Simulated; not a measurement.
**How far is PAW off for BaN₂?**

```
Ba N
1.0
     3.58725   -2.19815    0.00000
     3.58725    2.19815    0.00000
    -1.85853    0.00000    6.99667
Ba N
2 4
Direct
  0.79960 0.20040 0.25000
  0.20040 0.79960 0.75000
  0.15070 0.44330 0.04540
  0.55670 0.84930 0.45460
  0.84930 0.55670 0.95460
  0.44330 0.15070 0.54540
```

Atom numbers follow the list: Ba1, Ba2, N3, N4, N5, N6.

Structure: COD 4327589, as refined from experiment and not relaxed.

Spin–orbit coupling is left out, though it moves levels of the heavy atoms by tenths of an eV or more.

All numbers are computed: DFT, PBE, PAW with the program's default frozen-core files, scalar-relativistic; DFT, PBE, all-electron PAW with datasets made for the crystal, scalar-relativistic; DFT, PBE, all-electron LAPW, scalar-relativistic.

For PAW: a Γ-centred 7×7×4 k mesh, Fermi–Dirac smearing of 0.03 eV, cutoff 420 eV, no spin polarisation. The crystal-made all-electron datasets (AE datasets) take a cutoff of 880 eV at this cell. LAPW targets a basis error of 1 meV/atom. The runs share mesh, smearing and spin set-up. Plane-wave (PAW) pressures include the program's estimate of the Pulay term.

Stress and pressure are positive in compression.

Levels count from the Fermi level.

```tsv
quantity	PAW	AE datasets	LAPW
pressure (GPa)	1.26	1.23	1.23
stress xx (GPa)	1.26	1.26	1.26
stress yy (GPa)	?	1.00	1.00
stress zz (GPa)	1.45	1.44	1.44
force on Ba1, y (eV/Å)	0.178	0.179	0.179
force on N3, y (eV/Å)	?	-0.257	-0.256
highest filled level at C (eV)	-0.997	-0.998	-0.998
lowest empty level at C (eV)	0.109	0.110	0.110
highest filled level at Γ (eV)	-0.409	-0.410	-0.410
lowest empty level at Γ (eV)	0.364	0.364	0.364
highest filled level at M2 (eV)	-1.230	-1.231	-1.231
lowest empty level at M2 (eV)	0.885	0.886	0.886
```

Q: Give the missing entry: row "force on N3, y (eV/Å)", column "PAW".

A: -0.275.

Q: What belongs in the row "stress yy (GPa)", column "PAW"?

A: 1.05.

Cost: 3 timed runs behind this (inputs of 6 atoms) took 30 s to 8.8 min of wall time each, on 2 threads (processor not recorded). The program was a development build.
